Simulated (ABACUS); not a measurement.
Write the native input for ABACUS 3.10.1 that does the following.

| Property | Result |
| --- | --- |
| Task | single point |
| Functional | TASK |
| Dispersion | D2 |
| Potentials or basis | PseudoDojo NC SR 0.5 PBE stringent |
| Cutoff | 1361 eV |
| Density cutoff | 5442 eV |
| Basis | DZP LCAO (the cutoffs set its grid) |
| k mesh | 4 × 4 × 10 |
| Occupations | gaussian, width 0.1 eV |
| Spin | collinear spin, ferromagnetic start |
| Starting moments | [0.5] μB |
| Fixed moment | 0.5 μB |
| Orbital files | H H_confined-atom_6au_2s1p.orb |
| Radial cutoff of the potentials (pseudo_rcut) | 10 bohr |
| SCF threshold on the density | 1e-07 |
| Max SCF steps | 100 |
| Eigensolver | genelpa |
| Mixing | broyden |
| Mixing share | 0.4 |
| Symmetry key | 1 |

The system is H.

```
H
1.0
     2.62614    0.02340    0.01422
     0.02340    2.62454   -0.03949
     0.00526   -0.01461    0.99848
H
1
Direct
  0.00000 0.00000 0.50000
```

These files were run (other wordings do the same):

INPUT

```
INPUT_PARAMETERS
suffix              H
calculation         scf
basis_type          lcao
pseudo_dir          ./
orbital_dir         ./
symmetry            1
dft_functional      MGGA_X_TASK+LDA_C_PW
ecutwfc             100
pseudo_rcut         10
nspin               2
nbands              5
ks_solver           genelpa
smearing_method     gauss
smearing_sigma      0.00734986
scf_thr             1e-07
scf_nmax            100
mixing_type         broyden
mixing_beta         0.4
cal_force           1
cal_stress          1
mixing_tau          1
vdw_method          d2
nupdown             0.5
out_mul             1
out_chg             1
```

STRU

```
ATOMIC_SPECIES
H 1.0080 H.upf

NUMERICAL_ORBITAL
H_confined-atom_6au_2s1p.orb

LATTICE_CONSTANT
1.8897261246

LATTICE_VECTORS
2.6261361300 0.0233965600 0.0142213400
0.0233965600 2.6245412300 -0.0394871800
0.0052625800 -0.0146121400 0.9984772900

ATOMIC_POSITIONS
Cartesian

H
0.0
1
0.0026312900 -0.0073060700 0.4992386450 1 1 1 mag 0.5
```

KPT

```
K_POINTS
0
Gamma
4 4 10 0 0 0
```

Potentials or basis: PseudoDojo NC SR 0.5 PBE stringent, DZP LCAO (the cutoffs set its grid).

Command:

```bash
$ OMP_NUM_THREADS=1 mpirun -np 4 abacus > log
```

Results of the run:

- Pressure: 48.4 GPa
- Net moment: 0.50 μB per cell
- Absolute moment: 0.50 μB per cell
- Site moments: H +0.50 μB
- Dispersion energy per atom: -0.037 eV

Caveat: the k mesh is coarse (spacing up to 0.63 Å⁻¹), so the values aren't converged; D2 carries the scale factor of PBE, as none is fitted for this functional; the atomic orbitals were generated for these runs and aren't a published set; the pressure on the cell as given is tens of GPa; the potentials were made for another functional, which shifts forces and pressure; the basis of atomic orbitals isn't converged, which shifts pressures, moduli and gaps; the total moment is fixed, so each spin has its own Fermi level.

Run time: 13 s on 4 MPI ranks on AMD EPYC 7B13 (Zen 3), with other jobs on the host, peak memory 0.36 GiB a rank.
